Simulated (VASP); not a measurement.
# HfSi2 (Cmcm) in VASP: reference runs

Aim: a first look at HfSi2 with PBE, on the cell as given and on a disturbed one.

Everything below comes from runs of VASP 6.6.1. Logs are shortened: lines on timing, memory, paths and dates and some standing lists are left out, and cuts for length are marked.

## Step 1: Starting point

The structure is orthorhombic, space group Cmcm (No. 63). Conventional cell: a = 3.672 Å, b = 14.570 Å, c = 3.641 Å, α = 90.00°, β = 90.00°, γ = 90.00°. Hf (site symmetry m2m) has 10 Si at 2.67 to 3.02 Å as nearest neighbours. Si (site symmetry m2m) is surrounded by 4 Si at 2.59 Å and 4 Hf at 2.78 to 2.79 Å. Si (site symmetry m2m) is surrounded by 2 Si at 2.50 Å and 4 Hf at 2.67 Å.

## Step 2: Single point, PBE

The input, INCAR:

```
SYSTEM = HfSi2
PREC = Accurate ; ENCUT = 520
EDIFF = 1E-7 ; ISMEAR = -1
SIGMA = 0.05 ; LREAL = .False.
LASPH = .True. ; NELM = 60
ALGO = Normal ; ISIF = 2
LWAVE = .False. ; LCHARG = .False.
GGA = PE ; NBANDS = 27
```

The input, KPOINTS:

```
Automatic mesh
0
Gamma
  8 8 7
  0 0 0
```

The input, POSCAR:

```
HfSi2
1.0
    1.8360000000     -7.2850000000      0.0000000000
    1.8360000000      7.2850000000      0.0000000000
    0.0000000000      0.0000000000      3.6410000000
Hf Si
2 4
Direct
    0.1060000000      0.8940000000      0.2500000000
    0.8940000000      0.1060000000      0.7500000000
    0.7500000000      0.2500000000      0.2500000000
    0.2500000000      0.7500000000      0.7500000000
    0.4410000000      0.5590000000      0.2500000000
    0.5590000000      0.4410000000      0.7500000000
```

Potentials or basis: VASP PAW PBE potentials, release 64 (Hf_pv, Si).

Run with:

```bash
$ cat potpaw_PBE.64/Hf_pv/POTCAR potpaw_PBE.64/Si/POTCAR > POTCAR
$ mpirun -np 1 vasp_std > vasp.out
```

OUTCAR:

```text
SYSTEM = HfSi2
   PREC = Accurate
   ENCUT = 520
   EDIFF = 1E-7
   ISMEAR = -1
   LREAL = .False.
   LASPH = .True.
   NELM = 60
   ISIF = 2
   GGA = PE

 ion  position               nearest neighbor table
   1  0.106  0.894  0.250-   6 2.67   6 2.67   6 2.67   6 2.67   4 2.78   4 2.78   3 2.79   3 2.79
                             5 3.02   5 3.02   2 3.59   2 3.59
   2  0.894  0.106  0.750-   5 2.67   5 2.67   5 2.67   5 2.67   3 2.78   3 2.78   4 2.79   4 2.79
                             6 3.02   6 3.02   1 3.59   1 3.59
   3  0.750  0.250  0.250-   4 2.59   4 2.59   4 2.59   4 2.59   2 2.78   2 2.78   1 2.79   1 2.79

   4  0.250  0.750  0.750-   3 2.59   3 2.59   3 2.59   3 2.59   1 2.78   1 2.78   2 2.79   2 2.79

   5  0.441  0.559  0.250-   6 2.50   6 2.50   2 2.67   2 2.67   2 2.67   2 2.67   1 3.02   1 3.02

   6  0.559  0.441  0.750-   5 2.50   5 2.50   1 2.67   1 2.67   1 2.67   1 2.67   2 3.02   2 3.02

  LATTYP: Found a base centered orthorhombic cell.
 ALAT       =     3.6720000000
 B/A-ratio  =     3.9678649237
 C/A-ratio  =     0.9915577342

  Lattice vectors:

 A1 = (   1.8360000000,  -7.2850000000,   0.0000000000)
 A2 = (   1.8360000000,   7.2850000000,   0.0000000000)
 A3 = (   0.0000000000,   0.0000000000,   3.6410000000)

Analysis of symmetry for initial positions (statically):
=====================================================================
 Subroutine PRICEL returns:
 Original cell was already a primitive cell.

 Routine SETGRP: Setting up the symmetry group for a
 base centered orthorhombic supercell.

 Subroutine GETGRP returns: Found  8 space group operations
 (whereof  4 operations were pure point group operations)
 out of a pool of  8 trial point group operations.

The static configuration has the point symmetry C_2h.
 The point group associated with its full space group is D_2h.

Analysis of symmetry for dynamics (positions and initial velocities):
=====================================================================
 Subroutine PRICEL returns:
 Original cell was already a primitive cell.

 Routine SETGRP: Setting up the symmetry group for a
 base centered orthorhombic supercell.

 Subroutine GETGRP returns: Found  8 space group operations
 (whereof  4 operations were pure point group operations)
 out of a pool of  8 trial point group operations.

The dynamic configuration has the point symmetry C_2h.
 The point group associated with its full space group is D_2h.

 Subroutine INISYM returns: Found  8 space group operations
 (whereof  4 operations are pure point group operations),
 and found     1 'primitive' translations

----------------------------------------------------------------------------------------

                                     Primitive cell

  volume of cell :      97.3986

  direct lattice vectors                    reciprocal lattice vectors
     1.836000000 -7.285000000  0.000000000     0.272331155 -0.068634180  0.000000000
     1.836000000  7.285000000  0.000000000     0.272331155  0.068634180  0.000000000
     0.000000000  0.000000000  3.641000000     0.000000000  0.000000000  0.274649821

  length of vectors
     7.512797149  7.512797149  3.641000000     0.280846770  0.280846770  0.274649821

  position of ions in fractional coordinates (direct lattice)
     0.106000000  0.894000000  0.250000000
     0.894000000  0.106000000  0.750000000
     0.750000000  0.250000000  0.250000000
     0.250000000  0.750000000  0.750000000
     0.441000000  0.559000000  0.250000000
     0.559000000  0.441000000  0.750000000

  ion indices of the primitive-cell ions
   primitive index   ion index
                 1           1
                 2           2
                 3           3
                 4           4
                 5           5
                 6           6

----------------------------------------------------------------------------------------

 KPOINTS: Automatic mesh

Automatic generation of k-mesh.
 Grid dimensions read from file:
 generate k-points for:    8    8    7

 Generating k-lattice:

  Cartesian coordinates                     Fractional coordinates (reciprocal lattice)
     0.034041394 -0.008579272  0.000000000     0.125000000  0.000000000  0.000000000
     0.034041394  0.008579272  0.000000000     0.000000000  0.125000000  0.000000000
     0.000000000  0.000000000  0.039235689     0.000000000  0.000000000  0.142857143

  Length of vectors
     0.035105846  0.035105846  0.039235689

  Shift w.r.t. Gamma in fractional coordinates (k-lattice)
     0.000000000  0.000000000  0.000000000

 Subroutine IBZKPT returns following result:
 ===========================================

 Found     84 irreducible k-points:

 Following reciprocal coordinates:
            Coordinates               Weight
  0.000000  0.000000  0.000000      1.000000
  0.125000  0.000000  0.000000      4.000000
  0.250000  0.000000  0.000000      4.000000
  0.375000  0.000000  0.000000      4.000000
  0.500000  0.000000  0.000000      2.000000
  0.125000  0.125000  0.000000      2.000000
[... 16 lines left out ...]
  0.125000  0.000000  0.142857      8.000000
  0.250000  0.000000  0.142857      8.000000
 [... further k-points ...]
   k-points           NKPTS =     84   k-points in BZ     NKDIM =     84   number of bands    NBANDS=     27
   number of dos      NEDOS =    301   number of ions     NIONS =      6
   total plane-waves  NPLWV =  87808
   dimension x,y,z NGX =    56 NGY =   56 NGZ =   28
   dimension x,y,z NGXF=   112 NGYF=  112 NGZF=   56
   ions per type =               2   4
   NGX,Y,Z   is equivalent  to a cutoff of  12.39, 12.39, 12.78 a.u.
   NGXF,Y,Z  is equivalent  to a cutoff of  24.78, 24.78, 25.57 a.u.
 SYSTEM =  HfSi2
   PREC   = accura    normal or accurate (medium, high low for compatibility)
   ISTART =      0    job   : 0-new  1-cont  2-samecut
   ICHARG =      2    charge: 1-file 2-atom 10-const
   ISPIN  =      1    spin polarized calculation?
   LNONCOLLINEAR =      F non collinear calculations
   LSORBIT =      F    spin-orbit coupling
   LASPH  =      T    aspherical Exc in radial PAW
   ENCUT  =  520.0 eV  38.22 Ry    6.18 a.u.  13.97 13.97  6.77*2*pi/ulx,y,z
   NELM   =     60;   NELMIN=  2; NELMDL= -5     # of ELM steps
   EDIFF  = 0.1E-06   stopping-criterion for ELM
   LREAL  =      F    real-space projection
   EDIFFG = 0.1E-05   stopping-criterion for IOM
   NSW    =      0    number of steps for IOM
   IBRION =     -1    ionic relax: 0-MD 1-quasi-New 2-CG
   NFREE  =      0    steps in history (QN), initial steepest desc. (CG)
   ISIF   =      2    stress and relaxation
   ISYM   =      2    0-nonsym 1-usesym 2-fastsym
   POTIM  = 0.5000    time-step for ionic-motion
   TEBEG  =    0.0;   TEEND  =   0.0 temperature during run
   PSTRESS=    0.0 pullay stress
   NELECT =      36.0000    total number of electrons
   NUPDOWN=      -1.0000    fix difference up-down
   EMIN   =  10.00;   EMAX   =-10.00  energy-range for DOS
   EFERMI =   0.00;   METHOD = LEGACY
   ISMEAR =    -1;   SIGMA  =   0.05  broadening in eV -4-tet -1-fermi 0-gaus
   EFERMI_NEDOS =   21; number of points for ismear=-14 and -15
   IALGO  =     38    algorithm
   IMIX   =      4    mixing-type and parameters
     AMIX     =   0.40;   BMIX     =  1.00
     AMIX_MAG =   1.60;   BMIX_MAG =  1.00
  volume/ion in A,a.u.               =      16.23       109.55
  Fermi-wavevector in a.u.,A,eV,Ry     =   1.174874  2.220190 18.780521  1.380329
  Thomas-Fermi vector in A             =   2.311264
   LORBIT       =      0    0 simple, 1 ext, 2 COOP (PROOUT), +10 PAW based schemes
   GGA     = PE    functional components
   LHFCALC =     F    Hartree Fock is set to
   AEXX    =    0.0000 exact exchange contribution
   IVDW    =     0    specifies the selected vdW correction
   LEPSILON=     F    determine dielectric tensor
   LRPA    =     F    only Hartree local field effects (RPA)
 non-spin polarized calculation
  energy-cutoff  :      520.00
  volume of cell :       97.40
 maximum number of plane-waves:      2644
   NGX = 27   NGY = 27   NGZ = 13

 number of electron      35.9999999 magnetization

 Free energy of the ion-electron system (eV)
  ---------------------------------------------------
  ext. energy  EPLUGINS =         0.00000000
  ---------------------------------------------------
  free energy    TOTEN  =       -44.87608612 eV

  energy without entropy =      -44.86241017  energy(sigma->0) =      -44.86924814

 E-fermi :   8.3930     XC(G=0): -11.4078

 val. band max:        8.3921371437   @ k =  -0.2500   0.2500   0.4286
 cond. band min:       8.3980483743   @ k =  -0.2500   0.1250   0.1429
 fundamental gap:      0.0059112306
 Fermi energy:         8.3929500580

 k-point     1 :       0.0000    0.0000    0.0000
  band No.  band energies     occupation
      1     -22.3625      2.00000
      2     -22.2730      2.00000
      3     -22.2583      2.00000
      4     -22.2482      2.00000
      5     -22.2316      2.00000
      6     -22.2041      2.00000
[... 19 lines left out ...]
     26      10.9642      0.00000
     27      12.9681      0.00000

 k-point     2 :       0.1250    0.0000    0.0000
  band No.  band energies     occupation
      1     -22.3591      2.00000
      2     -22.2927      2.00000
      3     -22.2766      2.00000
      4     -22.2470      2.00000
      5     -22.2297      2.00000
      6     -22.2025      2.00000
[... 19 lines left out ...]
     26      12.0554      0.00000
     27      12.2736      0.00000

 k-point     3 :       0.2500    0.0000    0.0000
  band No.  band energies     occupation
      1     -22.3514      2.00000
      2     -22.3395      2.00000
      3     -22.3204      2.00000
      4     -22.2442      2.00000
      5     -22.2252      2.00000
      6     -22.1986      2.00000
[... 594 lines left out ...]
      1     -22.3526      2.00000
      2     -22.2893      2.00000
      3     -22.2748      2.00000
      4     -22.2663      2.00000
      5     -22.2370      2.00000
      6     -22.2274      2.00000
[... 19 lines left out ...]
     26      12.0263      0.00000
     27      12.2992      0.00000

 k-point    24 :       0.2500    0.0000    0.1429
  band No.  band energies     occupation
      1     -22.3454      2.00000
      2     -22.3352      2.00000
      3     -22.3182      2.00000
      4     -22.2624      2.00000
      5     -22.2329      2.00000
      6     -22.2229      2.00000
[... 19 lines left out ...]
     26      12.2792      0.00000
     27      12.7222      0.00000

 [... further k-points ...]

------------------------ aborting loop because EDIFF is reached ----------------------------------------

  FORCE on cell =-STRESS in cart. coord.  units (eV):
  Direction    XX          YY          ZZ          XY          YZ          ZX
  --------------------------------------------------------------------------------------
  -------------------------------------------------------------------------------------
  Total        1.3881804     -0.2265286      1.0683346      0.0000000     -0.0000000      0.0000000
  in kB       22.8351357     -3.7263245     17.5737707      0.0000000     -0.0000000      0.0000000
  external PRESSURE =      12.2275273 kB  Pullay stress =       0.0000000 kB

 VOLUME and BASIS-vectors are now :
 -----------------------------------------------------------------------------
  energy-cutoff  :      520.00
  volume of cell :       97.40
      direct lattice vectors                 reciprocal lattice vectors
     1.836000000 -7.285000000  0.000000000     0.272331155 -0.068634180  0.000000000
     1.836000000  7.285000000  0.000000000     0.272331155  0.068634180  0.000000000
     0.000000000  0.000000000  3.641000000     0.000000000  0.000000000  0.274649821

 POSITION                                       TOTAL-FORCE (eV/Angst)
 -----------------------------------------------------------------------------------
      1.83600      5.74058      0.91025         0.000000      0.152256      0.000000
      1.83600     -5.74058      2.73075         0.000000     -0.152256      0.000000
      1.83600     -3.64250      0.91025         0.000000      0.050645     -0.000000
      1.83600      3.64250      2.73075         0.000000     -0.050645     -0.000000
      1.83600      0.85963      0.91025         0.000000     -0.672255      0.000000
      1.83600     -0.85963      2.73075         0.000000      0.672255      0.000000
 -----------------------------------------------------------------------------------
    total drift:                               -0.000000      0.000000     -0.000000

  FREE ENERGIE OF THE ION-ELECTRON SYSTEM (eV)
  ---------------------------------------------------
  free  energy   TOTEN  =       -44.8760861175 eV

  energy  without entropy=      -44.8624101663  energy(sigma->0) =      -44.86924814
```

Run time: 3.1 min. Hardware: 1 thread of Intel Xeon Platinum 8559C (Emerald Rapids), shared host; peak memory 0.39 GiB.

What came out:

```yaml
Free_energy: -44.8761 eV
Pressure: 1.2 GPa
Largest_force: 0.672 eV/Å
Band_gap_on_the_k_mesh: none (metal or under the smearing width)
```

Forces on the atoms (eV/Å):
```
Hf   0.000  0.152  0.000
Hf   0.000 -0.152  0.000
Si   0.000  0.051  0.000
Si   0.000 -0.051  0.000
Si   0.000 -0.672  0.000
Si   0.000  0.672  0.000
```

Levels at points of the mesh, in eV from the Fermi level:
```csv
k point,band 14,band 15,band 16,band 17,band 18,band 19,band 20,band 21,band 22,band 23
"(0.00, 0.00, 0.00)",-2.63,-2.55,-2.24,-2.22,0.17,1.10,1.36,1.68,1.82,1.95
"(0.50, 0.00, 0.00)",-2.78,-1.90,-1.68,-0.86,-0.48,-0.41,0.83,1.23,2.27,2.33
"(0.50, 0.50, 0.00)",-2.76,-2.44,-1.92,-1.59,0.48,1.24,1.39,1.54,1.98,2.16
```

Spin-orbit coupling is left out, which matters for the levels of Hf.

## Step 3: Single point, PBE (atoms moved at random, drawn with an rms of 0.05 Å)

The input, INCAR:

```
SYSTEM = HfSi2
  PREC = Accurate
  ENCUT = 520
  EDIFF = 1E-7
  ISMEAR = -1
  SIGMA = 0.05
  LREAL = .False.
  LASPH = .True.
  NELM = 80
  ALGO = Normal
  ISIF = 2
  LWAVE = .False.
  LCHARG = .True.
  GGA = PE
  LELF = .True.
  LVHAR = .True.
  NBANDS = 27
```

KPOINTS is that of step 2.

The input, POSCAR:

```
HfSi2
1.0
    1.8360000000     -7.2850000000      0.0000000000
    1.8360000000      7.2850000000      0.0000000000
    0.0000000000      0.0000000000      3.6410000000
Hf Si
2 4
Direct
    0.1313060000      0.9188760000      0.2336950000
    0.8919710000      0.1022590000      0.7478790000
    0.7507300000      0.2564230000      0.2545630000
    0.2448590000      0.7445100000      0.7535660000
    0.4409730000      0.5645910000      0.2472050000
    0.5545070000      0.4438490000      0.7487600000
```

Potentials or basis: VASP PAW PBE potentials, release 64 (Hf_pv, Si).

Run with:

```bash
$ cat potpaw_PBE.64/Hf_pv/POTCAR potpaw_PBE.64/Si/POTCAR > POTCAR
$ mpirun -np 1 vasp_std > vasp.out
```

Run time: 7.8 min. Hardware: 1 thread of Intel Xeon Platinum 8559C (Emerald Rapids), shared host; peak memory 0.63 GiB.

It converged, with:

| Property | Result |
| --- | --- |
| Free energy | -44.7871 eV |
| Pressure | 1.6 GPa |
| Largest force | 1.476 eV/Å |
| Band gap on the k mesh | none (metal or under the smearing width) |

Forces on the atoms (eV/Å):
```
Hf  -1.226  0.356  0.740
Hf   0.295  0.203  0.046
Si   0.074 -0.338 -0.139
Si   0.203 -0.039 -0.164
Si  -0.141 -0.727  0.018
Si   0.795  0.545 -0.501
```

Stress tensor (GPa, compression positive):
```
 3.03  0.33 -0.28
 0.33 -0.12  0.26
-0.28  0.26  2.00
```

Levels at points of the mesh, in eV from the Fermi level:
```tsv
k point	band 14	band 15	band 16	band 17	band 18	band 19	band 20	band 21	band 22	band 23
(0.00, 0.00, 0.00)	-2.60	-2.58	-2.27	-2.17	0.11	1.11	1.29	1.73	1.83	1.87
(0.50, 0.00, 0.00)	-2.91	-1.77	-1.71	-0.91	-0.47	-0.27	0.87	1.19	2.10	2.43
(0.00, 0.50, 0.00)	-2.72	-2.03	-1.60	-0.83	-0.48	-0.37	0.77	1.23	2.26	2.45
(0.50, 0.50, 0.00)	-2.78	-2.46	-1.90	-1.58	0.38	1.20	1.41	1.54	1.91	2.17
```

Spin-orbit coupling is left out, which matters for the levels of Hf.
